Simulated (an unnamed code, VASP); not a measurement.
# Cross-check of KTaO3 (Pm-3m) between VASP and the unnamed code, part 2 of 2

Aim: how closely do two programs agree when they are given the same cell, functional and k mesh? The cell is taken from a series of runs on this material, whose earlier steps may have relaxed, scaled, displaced or heated it; both programs get it as it stands.

VASP 6.6.1 and the unnamed code.

So far: Set-up; the unnamed code: relaxation of cell and atoms, PBEsol; VASP: relaxation of cell and atoms, PBEsol.

## Step 3: VASP: relaxation of cell and atoms, PBEsol (continued)

Level of this step: PBEsol; plane waves and PAW (K_sv, Ta_pv, O) (VASP).

Numbers of over 12 decimals in the logs are rounded to 6 here.

OUTCAR, selected parts (step 3):

```text
ion  position               nearest neighbor table
   1  0.500  0.500  0.500-   3 2.82   4 2.82   5 2.82   3 2.82   5 2.82   4 2.82   5 2.82   5 2.82
                             3 2.82   4 2.82   3 2.82   4 2.82   2 3.46   2 3.46   2 3.46   2 3.46
   2  0.000  0.000  0.000-   3 2.00   4 2.00   5 2.00   4 2.00   3 2.00   5 2.00   1 3.46   1 3.46
                             1 3.46   1 3.46   1 3.46   1 3.46   1 3.46   1 3.46
   3  0.000  0.500  0.000-   2 2.00   2 2.00   1 2.82   1 2.82   1 2.82   1 2.82
   4  0.000  0.000  0.500-   2 2.00   2 2.00   1 2.82   1 2.82   1 2.82   1 2.82
   5  0.500  0.000  0.000-   2 2.00   2 2.00   1 2.82   1 2.82   1 2.82   1 2.82

  LATTYP: Found a simple cubic cell.
 ALAT       =     3.9948810000

 Subroutine GETGRP returns: Found 48 space group operations
 (whereof 48 operations were pure point group operations)

The static configuration has the point symmetry O_h .

 Found     20 irreducible k-points:

   k-points           NKPTS =     20   k-points in BZ     NKDIM =     20   number of bands    NBANDS=     25

   dimension x,y,z NGX =    32 NGY =   32 NGZ =   32
   dimension x,y,z NGXF=    64 NGYF=   64 NGZF=   64

   ENCUT  =  600.0 eV  44.10 Ry    6.64 a.u.   7.98  7.98  7.98*2*pi/ulx,y,z

   NELECT =      38.0000    total number of electrons

 k-points in reciprocal lattice and weights: Automatic mesh
   0.00000000  0.00000000  0.00000000       0.003
   0.14285714  0.00000000  0.00000000       0.017
   0.28571429  0.00000000  0.00000000       0.017
   0.42857143  0.00000000  0.00000000       0.017
   0.14285714  0.14285714  0.00000000       0.035
   0.28571429  0.14285714  0.00000000       0.070
   0.42857143  0.14285714  0.00000000       0.070
   0.28571429  0.28571429  0.00000000       0.035
   0.42857143  0.28571429  0.00000000       0.070
[...]
0.42857143  0.42857143  0.28571429       0.070
   0.42857143  0.42857143  0.42857143       0.023

 average (electrostatic) potential at core
       1 -32.5477       2 -40.4856       3 -71.8737       4 -71.8737       5 -71.8737

 E-fermi :   2.6697

 k-point     1 :       0.0000    0.0000    0.0000
  band No.  band energies     occupation
    ...
     15       0.5837      2.00000
     16       0.5837      2.00000
     17       1.0338      2.00000
     18       1.0338      2.00000
     19       1.0338      2.00000
     20       3.7419      0.00000
     21       3.7419      0.00000
     22       3.7419      0.00000
     23       8.0970      0.00000
     24       8.4021      0.00000
    ...

 k-point     2 :       0.1429    0.0000    0.0000
  band No.  band energies     occupation
    ...
     15       0.2704      2.00000
     16       0.4785      2.00000
     17       0.4881      2.00000
     18       0.9353      2.00000
     19       0.9353      2.00000
     20       3.7714      0.00000
     21       4.3690      0.00000
     22       4.3690      0.00000
     23       8.4132      0.00000
     24       8.4329      0.00000
    ...

 k-point     3 :       0.2857    0.0000    0.0000
  band No.  band energies     occupation
    ...
     15      -0.2978      2.00000
     16      -0.1681      2.00000
     17       0.2854      2.00000
     18       0.8533      2.00000
     19       0.8533      2.00000
     20       3.8394      0.00000
     21       5.5698      0.00000
     22       5.5698      0.00000
     23       8.4309      0.00000
     24       9.1726      0.00000
    ...

  Total        0.0004313      0.0004313      0.0004313      0.0000000     -0.0000000      0.0000000
  in kB        0.0108865      0.0108865      0.0108865      0.0000000     -0.0000000      0.0000000
  external PRESSURE =       0.0108865 kB  Pullay stress =       0.0000000 kB

  energy-cutoff  :      600.00
  volume of cell :       63.48
      direct lattice vectors                 reciprocal lattice vectors
     3.989109028  0.000000000  0.000000000     0.250682544  0.000000000  0.000000000
    -0.000000000  3.989109028  0.000000000    -0.000000000  0.250682544  0.000000000
    -0.000000000 -0.000000000  3.989109028     0.000000000 -0.000000000  0.250682544

 POSITION                                       TOTAL-FORCE (eV/Angst)
 -----------------------------------------------------------------------------------
      1.99456      1.99456      1.99456        -0.000000     -0.000000      0.000000
      0.00000      0.00000      0.00000        -0.000000     -0.000000      0.000000
      0.00000      1.99456      0.00000         0.000000      0.000000      0.000000
      0.00000      0.00000      1.99456         0.000000      0.000000      0.000000
      1.99456      0.00000      0.00000         0.000000      0.000000      0.000000
 -----------------------------------------------------------------------------------
    total drift:                               -0.002156     -0.002156     -0.002156

  FREE ENERGIE OF THE ION-ELECTRON SYSTEM (eV)
  ---------------------------------------------------
  free  energy   TOTEN  =       -42.9288043384 eV

  energy  without entropy=      -42.9288043384  energy(sigma->0) =      -42.92880434

 reached required accuracy - stopping structural energy minimisation

 total charge
# of ion       s       p       d       tot
------------------------------------------
    1        1.960   5.587   0.049   7.597
    2        0.348   6.360   2.071   8.779
    3        1.554   3.502   0.000   5.056
    4        1.554   3.502   0.000   5.056
    5        1.554   3.502   0.000   5.056
--------------------------------------------------
tot          6.970  22.454   2.120  31.545

[... 3 further parts left out ...]
```

## Step 4: Side by side

Known differences besides the potentials themselves: fixed occupations in the unnamed code, narrow Gaussian smearing in VASP; the data sets hold 40 valence electrons in the unnamed code (on its default PAW (the set named soft_2) files) and 38 in VASP; the cutoff is 420 eV in the unnamed code and 600 eV in VASP; the unnamed code makes its cores anew for this functional, VASP keeps those of its PBE data sets; the unnamed code adds a Pulay correction to the stress that steers its cell, VASP none. Total energies have different zeros and are not compared.

The two programs side by side:

```
                                         quantity  unnamed  VASP  difference
                                      volume (Å³)   63.31  63.48     -0.26 %
edge a after relaxation, in the typed setting (Å)   3.986  3.989     -0.09 %
```

## Step 5: Summary of results

```yaml
difference_in_volume_relaxation_of_cell_and_atoms_pbesol: -0.26 %
```

**Reading.** The difference in volume is -0.26 % (relaxation of cell and atoms, PBEsol), within the 1.2 % picked in this series as the mark of a large difference, as far as the stopping tolerances let one tell. The data sets hold unlike numbers of valence electrons (40 in the unnamed code and 38 in VASP), so part of the differences may come from the potentials. Such differences can come from data sets, numerical settings and the points named under the comparisons, not from the functional's error against experiment.

Wall times of the underlying runs (cell relaxation, PBEsol, KTaO3, 5 atoms, k-mesh 7×7×7), on shared hosts:

| program | cutoff | hardware | wall time |
| --- | --- | --- | --- |
| VASP | 600 eV | 2 MPI ranks of Intel Xeon 6975P-C (Granite Rapids) | not given |
| unnamed code | 420 eV | 8 threads of Arm Neoverse N1 | 2.6 s |

[Lines on the potential files, build, host, timing and source positions are cut from VASP's logs without a mark.]

[Logs are printed without paths, hosts, clocks, repeated set-up lines and the standing remarks that a program may print on its own settings, such as how far it seeks lower states.]

[Hosts, paths, dates, database ids (printed as entryN), source tags and the programs' standing remarks are cut or masked in the printed files.]

[VASP runs that did not converge can be left out without a line of their own.]
